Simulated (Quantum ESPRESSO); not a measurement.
# AlP (F-43m) in Quantum ESPRESSO: reference runs, part 2 of 2

Quantum ESPRESSO 7.5. Earlier steps stand in the parts before.

### 4 Single point, PBE, 19.03 Å³/atom

Contents of pw.in:

```
&CONTROL
  calculation = 'scf'
  prefix = 'pwscf'
  outdir = './tmp'
  pseudo_dir = './pseudo'
  tprnfor = .true.
  tstress = .true.
  disk_io = 'nowf'
/
&SYSTEM
  ibrav = 0
  nat = 2
  ntyp = 2
  ecutwfc = 55
  ecutrho = 440
  nbnd = 9
  occupations = 'smearing'
  smearing = 'fd'
  degauss = 0.00367493
/
&ELECTRONS
  conv_thr = 4d-10
  electron_maxstep = 120
  mixing_beta = 0.5
/
ATOMIC_SPECIES
P     30.9738 P.pbe-n-rrkjus_psl.1.0.0.UPF
Al    26.9815 Al.pbe-n-kjpaw_psl.1.0.0.UPF
CELL_PARAMETERS angstrom
   0.0000000000    2.6698619393    2.6698619393
   2.6698619393    0.0000000000    2.6698619393
   2.6698619393    2.6698619393    0.0000000000
ATOMIC_POSITIONS crystal
P      0.7500000000    0.7500000000    0.7500000000
Al     0.0000000000    0.0000000000    0.0000000000
K_POINTS automatic
8 8 8 0 0 0
```

Launch:

```sh
$ OMP_NUM_THREADS=1 pw.x -in pw.in > pw.out
```

It converged, with:

```yaml
Free_energy: -729.7110 eV
Pressure: 9.3 GPa
Band_gap_on_the_k_mesh: 1.44 eV, indirect (least direct gap 3.68 eV)
```

### 5 Single point, PBE, 19.44 Å³/atom

pw.in: that of step 4 with these lines changed.

```diff
@@ -29,5 +29,5 @@
 CELL_PARAMETERS angstrom
-   0.0000000000    2.6698619393    2.6698619393
-   2.6698619393    0.0000000000    2.6698619393
-   2.6698619393    2.6698619393    0.0000000000
+   0.0000000000    2.6886644034    2.6886644034
+   2.6886644034    0.0000000000    2.6886644034
+   2.6886644034    2.6886644034    0.0000000000
 ATOMIC_POSITIONS crystal
```

Potentials or basis: SSSP 1.3 efficiency PBE.

Launch:

```sh
$ OMP_NUM_THREADS=1 pw.x -in pw.in > pw.out
```

pw.out:

```text
This program is part of the open-source Quantum ESPRESSO suite
     for quantum simulation of materials; please cite
         "P. Giannozzi et al., J. Phys.:Condens. Matter 21 395502 (2009);
         "P. Giannozzi et al., J. Phys.:Condens. Matter 29 465901 (2017);
         "P. Giannozzi et al., J. Chem. Phys. 152 154105 (2020);
     in publications or presentations arising from this work. More details at

     file Al.pbe-n-kjpaw_psl.1.0.0.UPF: wavefunction(s)  3S 3P renormalized
     Message from routine setup:
     using ibrav=0 with symmetry is DISCOURAGED, use correct ibrav instead

     Subspace diagonalization in iterative solution of the eigenvalue problem:
     a serial algorithm will be used

     G-vector sticks info
     --------------------
     sticks:   dense  smooth     PW     G-vecs:    dense   smooth      PW
     Sum        1555     769    241                40821    14331    2445

     Using Slab Decomposition

     bravais-lattice index     =            0
     lattice parameter (alat)  =       7.1854  a.u.
     unit-cell volume          =     262.3230 (a.u.)^3
     number of atoms/cell      =            2
     number of atomic types    =            2
     number of electrons       =         8.00
     number of Kohn-Sham states=            9
     kinetic-energy cutoff     =      55.0000  Ry
     charge density cutoff     =     440.0000  Ry
     scf convergence threshold =      4.0E-10
     mixing beta               =       0.5000
     number of iterations used =            8  plain     mixing
     Exchange-correlation= SLA  PW   PBX  PBC
                           (   1   4   3   4   0   0   0)

     celldm(1)=   7.185392  celldm(2)=   0.000000  celldm(3)=   0.000000
     celldm(4)=   0.000000  celldm(5)=   0.000000  celldm(6)=   0.000000

     crystal axes: (cart. coord. in units of alat)
               a(1) = (   0.000000   0.707107   0.707107 )
               a(2) = (   0.707107   0.000000   0.707107 )
               a(3) = (   0.707107   0.707107   0.000000 )

     reciprocal axes: (cart. coord. in units 2 pi/alat)
               b(1) = ( -0.707107  0.707107  0.707107 )
               b(2) = (  0.707107 -0.707107  0.707107 )
               b(3) = (  0.707107  0.707107 -0.707107 )

     PseudoPot. # 1 for P  read from file:
     P.pbe-n-rrkjus_psl.1.0.0.UPF
     Pseudo is Ultrasoft + core correction, Zval =  5.0
     Generated using "atomic" code by A. Dal Corso  v.5.1
     Using radial grid of 1147 points,  6 beta functions with:
                l(1) =   0
                l(2) =   0
                l(3) =   1
                l(4) =   1
                l(5) =   2
                l(6) =   2
     Q(r) pseudized with 0 coefficients

     PseudoPot. # 2 for Al read from file:
     Al.pbe-n-kjpaw_psl.1.0.0.UPF
     Pseudo is Projector augmented-wave + core cor, Zval =  3.0
     Generated using "atomic" code by A. Dal Corso  v.5.1
     Shape of augmentation charge: PSQ
     Using radial grid of 1135 points,  6 beta functions with:
                l(1) =   0
                l(2) =   0
                l(3) =   1
                l(4) =   1
                l(5) =   2
                l(6) =   2
     Q(r) pseudized with 0 coefficients

     atomic species   valence    mass     pseudopotential
     P                 5.00    30.97380     P ( 1.00)
     Al                3.00    26.98150     Al( 1.00)

     24 Sym. Ops. (no inversion) found

   Cartesian axes

     site n.     atom                  positions (alat units)
         1        P      tau(   1) = (   1.0606602   1.0606602   1.0606602  )
         2        Al     tau(   2) = (   0.0000000   0.0000000   0.0000000  )

     number of k points=    29  Fermi-Dirac smearing, width (Ry)=  0.0037
                       cart. coord. in units 2pi/alat
        k(    1) = (   0.0000000   0.0000000   0.0000000), wk =   0.0039062
        k(    2) = (   0.0883883   0.0883883  -0.0883883), wk =   0.0312500
        k(    3) = (   0.1767767   0.1767767  -0.1767767), wk =   0.0312500
        k(    4) = (   0.2651650   0.2651650  -0.2651650), wk =   0.0312500
        k(    5) = (  -0.3535534  -0.3535534   0.3535534), wk =   0.0156250
        k(    6) = (   0.1767767   0.0000000   0.0000000), wk =   0.0234375
[... 21 lines left out ...]
        k(   28) = (  -0.7071068   0.1767767   0.0000000), wk =   0.0468750
        k(   29) = (  -0.7071068   0.3535534   0.0000000), wk =   0.0234375

     Dense  grid:    40821 G-vectors     FFT dimensions: (  48,  48,  48)

     Smooth grid:    14331 G-vectors     FFT dimensions: (  36,  36,  36)

     Initial potential from superposition of free atoms

     starting charge       7.9975, renormalised to       8.0000
     Starting wfcs are    8 randomized atomic wfcs +    1 random wfcs
     Checking if some PAW data can be deallocated...

     Self-consistent Calculation

     iteration #  1     ecut=    55.00 Ry     beta= 0.50
     Davidson diagonalization with overlap
     ethr =  1.00E-02,  avg # of iterations =  6.6

     total energy              =     -53.62322272 Ry
     estimated scf accuracy    <       0.09369702 Ry

     iteration #  2     ecut=    55.00 Ry     beta= 0.50
     Davidson diagonalization with overlap
     ethr =  1.17E-03,  avg # of iterations =  1.4
[... 36 lines left out ...]
     total energy              =     -53.63578757 Ry
     estimated scf accuracy    <       0.00000006 Ry

     iteration #  8     ecut=    55.00 Ry     beta= 0.50
     Davidson diagonalization with overlap
     ethr =  6.91E-10,  avg # of iterations =  1.4

     End of self-consistent calculation

          k = 0.0000 0.0000 0.0000 (  1807 PWs)   bands (ev):

    -6.3153   5.4601   5.4601   5.4601   9.1577  10.0846  10.0846  10.0846
    14.3240

          k = 0.0884 0.0884-0.0884 (  1829 PWs)   bands (ev):

    -6.1337   4.2204   5.3055   5.3055   9.4282  10.3801  10.3801  10.7648
    13.8258

          k = 0.1768 0.1768-0.1768 (  1820 PWs)   bands (ev):
[... 6 lines left out ...]
    -4.9228   0.4797   4.7577   4.7577   8.5851  10.4449  10.4449  13.8218
    15.2869

          k =-0.3536-0.3536 0.3536 (  1802 PWs)   bands (ev):

    -4.5199  -0.2775   4.6700   4.6700   8.4478  10.2872  10.2872  13.8646
    17.0920

          k = 0.1768 0.0000 0.0000 (  1824 PWs)   bands (ev):

    -6.0728   4.3620   4.9623   4.9623   9.4578  10.2169  10.9085  10.9085
    12.9178

          k = 0.2652 0.0884-0.0884 (  1813 PWs)   bands (ev):

    -5.6676   2.7972   4.5783   4.6630   9.2607  10.4762  11.2845  11.5120
    13.5316

          k = 0.3536 0.1768-0.1768 (  1824 PWs)   bands (ev):
[... 11 lines left out ...]
    -4.5918   0.2065   3.6598   4.6265   9.1823  10.3065  10.7999  13.9232
    14.8248

          k =-0.0884-0.2652 0.2652 (  1825 PWs)   bands (ev):

    -5.2511   1.6012   3.8054   4.9996   9.5837  10.6474  10.8340  12.4628
    13.0988

          k = 0.0000-0.1768 0.1768 (  1807 PWs)   bands (ev):

    -5.8400   3.2415   4.3983   5.3145   9.9628  10.2722  10.5341  11.6815
    12.8866

          k = 0.3536 0.0000 0.0000 (  1812 PWs)   bands (ev):

    -5.3816   2.5441   4.1086   4.1086   8.3307   9.5871  12.7109  12.7109
    13.8008

          k = 0.4419 0.0884-0.0884 (  1801 PWs)   bands (ev):

    -4.8281   1.4074   3.4791   3.8358   8.2049   9.4766  12.7484  13.1094
    15.9298

          k =-0.1768-0.5303 0.5303 (  1804 PWs)   bands (ev):

    -4.2424   0.4143   2.6774   3.8415   8.2346  10.8525  12.5890  12.6908
    16.6113

          k =-0.0884-0.4419 0.4419 (  1810 PWs)   bands (ev):

    -4.1478   0.2997   2.2232   4.1205   8.5877  11.7765  12.2679  13.3380
    14.7532

          k = 0.0000-0.3536 0.3536 (  1812 PWs)   bands (ev):

    -4.6583   1.0072   2.4934   4.5849   9.2851  11.6833  11.7716  12.3290
    13.1110

          k = 0.5303 0.0000 0.0000 (  1780 PWs)   bands (ev):

    -4.4115   0.8474   3.4827   3.4827   7.3548   8.3092  14.8752  14.8752
    16.4146

          k =-0.0884-0.6187 0.6187 (  1794 PWs)   bands (ev):

    -3.9605   0.2838   2.7423   3.4155   7.4478   8.7587  14.9888  15.0276
    17.1709

          k = 0.0000-0.5303 0.5303 (  1790 PWs)   bands (ev):

    -3.8397   0.3019   1.8541   3.6489   7.8534  10.6509  14.1033  14.4477
    15.1827

          k =-0.7071 0.0000 0.0000 (  1772 PWs)   bands (ev):

    -3.8088  -0.0067   3.2613   3.2613   6.9455   7.9119  16.9269  16.9270
    17.6775

          k = 0.3536 0.1768 0.0000 (  1816 PWs)   bands (ev):

    -5.1846   1.8941   3.4712   4.5085   9.3610  10.4383  10.9828  12.4298
    13.9880

          k =-0.2652-0.4419 0.6187 (  1808 PWs)   bands (ev):

    -4.5427   0.7176   2.8916   4.1019   9.4577  10.3510  11.6281  12.7162
    15.1506

          k =-0.1768-0.3536 0.5303 (  1800 PWs)   bands (ev):
[... 6 lines left out ...]
    -4.2965   0.7477   2.8345   3.3677   8.4416   9.4086  12.5067  14.8082
    15.9394

          k =-0.0884-0.4419 0.6187 (  1804 PWs)   bands (ev):

    -3.9051   0.3759   2.1105   3.1908   8.8483  10.7959  12.1203  14.0298
    15.2921

          k = 0.0000-0.3536 0.5303 (  1807 PWs)   bands (ev):

    -4.0404   0.5192   1.9475   3.5346   9.3294  11.1935  11.8589  13.5546
    14.8216

          k =-0.7071 0.1768 0.0000 (  1796 PWs)   bands (ev):

    -3.7807   0.1732   2.6768   2.8271   8.0751   9.0823  14.3282  14.7173
    17.0452

          k =-0.7071 0.3536 0.0000 (  1800 PWs)   bands (ev):

    -3.7518   0.4240   2.1124   2.4927   9.7892  11.6227  11.6308  11.9956
    17.1156

     the Fermi energy is     6.2120 ev

!    total energy              =     -53.63578758 Ry
     estimated scf accuracy    <          2.0E-10 Ry
     smearing contrib. (-TS)   =      -0.00000000 Ry
     internal energy E=F+TS    =     -53.63578758 Ry

     The total energy is F=E-TS. E is the sum of the following terms:
     one-electron contribution =       4.01425492 Ry
     hartree contribution      =       1.78445580 Ry
     xc contribution           =      -7.03796175 Ry
     ewald contribution        =     -17.70803766 Ry
     one-center paw contrib.   =     -34.68849889 Ry

     convergence has been achieved in   8 iterations

     Forces acting on atoms (cartesian axes, Ry/au):

     atom    1 type  1   force =     0.00000000    0.00000000    0.00000000
     atom    2 type  2   force =     0.00000000    0.00000000   -0.00000000

     Total force =     0.000000     Total SCF correction =     0.000000

     Computing stress (Cartesian axis) and pressure

          total   stress  (Ry/bohr**3)                   (kbar)     P=       69.30
   0.00047109  -0.00000000   0.00000000           69.30       -0.00        0.00
  -0.00000000   0.00047109  -0.00000000           -0.00       69.30       -0.00
  -0.00000000   0.00000000   0.00047109           -0.00        0.00       69.30

=------------------------------------------------------------------------------=
   JOB DONE.
=------------------------------------------------------------------------------=
```

What came out:

```yaml
Free_energy: -729.7521 eV
Pressure: 6.9 GPa
Band_gap_on_the_k_mesh: 1.49 eV, indirect (least direct gap 3.68 eV)
```

### 6 Single point, PBE, 19.84 Å³/atom

pw.in: that of step 5 with these lines changed.

```diff
@@ -29,5 +29,5 @@
 CELL_PARAMETERS angstrom
-   0.0000000000    2.6886644034    2.6886644034
-   2.6886644034    0.0000000000    2.6886644034
-   2.6886644034    2.6886644034    0.0000000000
+   0.0000000000    2.7072075025    2.7072075025
+   2.7072075025    0.0000000000    2.7072075025
+   2.7072075025    2.7072075025    0.0000000000
 ATOMIC_POSITIONS crystal
```

Potentials or basis: SSSP 1.3 efficiency PBE.

Launch:

```sh
$ OMP_NUM_THREADS=1 pw.x -in pw.in > pw.out
```

It converged, with:

```
Free energy            : -729.7815 eV
Pressure               : 4.7 GPa
Band gap on the k mesh : 1.53 eV, indirect (least direct gap 3.52 eV)
```

### 7 Single point, PBE, 20.25 Å³/atom

pw.in: that of step 6 with these lines changed.

```diff
@@ -29,5 +29,5 @@
 CELL_PARAMETERS angstrom
-   0.0000000000    2.7072075025    2.7072075025
-   2.7072075025    0.0000000000    2.7072075025
-   2.7072075025    2.7072075025    0.0000000000
+   0.0000000000    2.7255000000    2.7255000000
+   2.7255000000    0.0000000000    2.7255000000
+   2.7255000000    2.7255000000    0.0000000000
 ATOMIC_POSITIONS crystal
```

Launch:

```sh
$ OMP_NUM_THREADS=1 pw.x -in pw.in > pw.out
```

Results (log left out):

| Quantity | Value |
| --- | --- |
| Free energy | -729.8004 eV |
| Pressure | 2.8 GPa |
| Band gap on the k mesh | 1.57 eV, indirect (least direct gap 3.35 eV) |

### 8 Single point, PBE, 20.65 Å³/atom

pw.in: that of step 7 with these lines changed.

```diff
@@ -29,5 +29,5 @@
 CELL_PARAMETERS angstrom
-   0.0000000000    2.7255000000    2.7255000000
-   2.7255000000    0.0000000000    2.7255000000
-   2.7255000000    2.7255000000    0.0000000000
+   0.0000000000    2.7435501949    2.7435501949
+   2.7435501949    0.0000000000    2.7435501949
+   2.7435501949    2.7435501949    0.0000000000
 ATOMIC_POSITIONS crystal
```

Launch:

```sh
$ OMP_NUM_THREADS=1 pw.x -in pw.in > pw.out
```

The run converged. Its results:

| Quantity | Value |
| --- | --- |
| Free energy | -729.8097 eV |
| Pressure | 1.0 GPa |
| Band gap on the k mesh | 1.61 eV, indirect (least direct gap 3.18 eV) |

### 9 Single point, PBE, 21.06 Å³/atom

pw.in: that of step 8 with these lines changed.

```diff
@@ -29,5 +29,5 @@
 CELL_PARAMETERS angstrom
-   0.0000000000    2.7435501949    2.7435501949
-   2.7435501949    0.0000000000    2.7435501949
-   2.7435501949    2.7435501949    0.0000000000
+   0.0000000000    2.7613659551    2.7613659551
+   2.7613659551    0.0000000000    2.7613659551
+   2.7613659551    2.7613659551    0.0000000000
 ATOMIC_POSITIONS crystal
```

Potentials or basis: SSSP 1.3 efficiency PBE.

Launch:

```sh
$ OMP_NUM_THREADS=1 pw.x -in pw.in > pw.out
```

Hardware: 1 thread of Intel Xeon 6975P-C (Granite Rapids), shared host.

Results (log left out):

```
Free energy            : -729.8105 eV
Pressure               : -0.7 GPa
Band gap on the k mesh : 1.65 eV, indirect (least direct gap 3.01 eV)
```

### 10 Single point, PBE, 21.46 Å³/atom

pw.in: that of step 9 with these lines changed.

```diff
@@ -29,5 +29,5 @@
 CELL_PARAMETERS angstrom
-   0.0000000000    2.7613659551    2.7613659551
-   2.7613659551    0.0000000000    2.7613659551
-   2.7613659551    2.7613659551    0.0000000000
+   0.0000000000    2.7789547475    2.7789547475
+   2.7789547475    0.0000000000    2.7789547475
+   2.7789547475    2.7789547475    0.0000000000
 ATOMIC_POSITIONS crystal
```

Launch:

```sh
$ OMP_NUM_THREADS=1 pw.x -in pw.in > pw.out
```

It converged, with:

```yaml
Free_energy: -729.8034 eV
Pressure: -2.1 GPa
Band_gap_on_the_k_mesh: 1.68 eV, indirect (least direct gap 2.85 eV)
```

### 11 Equation of state, PBE

Potentials or basis: SSSP 1.3 efficiency PBE.

This step only gathers the single runs of the series.

Results:

```
Equilibrium volume                      : 20.89 Å³/atom
Bulk modulus                            : 83 GPa
Pressure derivative of the bulk modulus : 4.1
```

Energy against volume, from the lowest point:
```
volume (Å³/atom)  energy (meV/atom)
          19.031              49.73
          19.436              29.20
          19.841              14.50
          20.246               5.05
          20.651               0.37
          21.056               0.00
          21.461               3.52
```

### 12 Summary

```tsv
task	cell	gap on the mesh (eV)	pressure (GPa)
single point	as given	1.57	2.8
single point	atoms moved at random, drawn with an rms of 0.05 Å	1.39	2.9
equation of state	as given	-	-
```

Alike in all rows: level PBE; potentials or basis SSSP 1.3 efficiency PBE; no spin polarisation; k mesh 8 × 8 × 8; cutoff (eV) 748; smearing fermi-dirac 0.05 eV.

Total energies depend on the potentials used, so only differences within one code and one set of settings carry meaning.

### 13 Comparison with measurements

Step 2. Against the measured gap of AlP, 2.505 eV (indirect; 4.2 K; a printed reference work, data compilation), the calculated 1.57 eV is off by -0.93 eV. The value is that of PBE on a finite k mesh, which can miss the band edges, without temperature or zero-point motion. Semilocal functionals fall short of measured gaps as a rule.
